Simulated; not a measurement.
**AlAs under changes of volume**

One of the cells (22.675 Å³/atom); the others are scaled copies at fixed shape and fractional positions:

```
As Al
1.0
     0.00000    2.83040    2.83040
     2.83040    0.00000    2.83040
     2.83040    2.83040    0.00000
As Al
1 1
Cartesian
  4.2456 4.2456 4.2456
  0.0000 0.0000 0.0000
```

```yaml
Program: an electronic-structure code
Functional: BLYP
Potentials_or_basis: built-in PAW
Cutoff: "420 eV (not typed: the program's choice for these potentials)"
k_mesh: 8 × 8 × 8
Occupations: fermi-dirac, width 0.05 eV
Spin: no spin polarisation
```

```csv
volume (Å³/atom),energy over the lowest point (meV/atom),pressure (GPa),gap on the mesh (eV)
21.314,?,?,?
21.768,61.02,8.5,1.64
22.221,39.64,6.6,1.67
22.675,23.29,4.9,1.70
23.128,11.53,3.4,1.73
23.582,3.90,2.0,1.76
24.035,0.00,0.8,1.60
```

Question: What does the run at 21.314 Å³/atom give?

Answer: Energy over the lowest point 88.01 meV/atom; pressure 10.6 GPa; gap on the mesh 1.60 eV.

Worked out: A Birch-Murnaghan fit of order 3 (a polynomial in V^(-2/3)) to the other rows has its minimum at 24.33 Å³/atom, just outside them, with B0 = V·E''(V) = 60 GPa and B' = 4.4. It gives 88.07 meV/atom at 21.314 Å³/atom, against the run's 88.01, and -dE/dV = 10.6 GPa, against 10.6. The gap follows no smooth curve through the other rows.

Energies are extrapolated to zero smearing.

Caveats: the PAW data sets come from PBE, with cores solved anew for the run's functional, which leaves a small shift of forces and pressure.

A mesh can miss the band edges. Spin-orbit coupling on As is left out.

Run times: 7 timed runs behind this (BLYP single point; inputs of 2 atoms) took 0.91 to 1.9 s of wall time each (median 0.94 s), on 2 threads of Arm Neoverse V2. Launch command: `dft run input.yaml --threads 2 --pin off --max-ram 5120MiB --backend cpu --events-out ev --progress --plain --runs-dir out`. The hosts were shared with other jobs. The program was a development build.
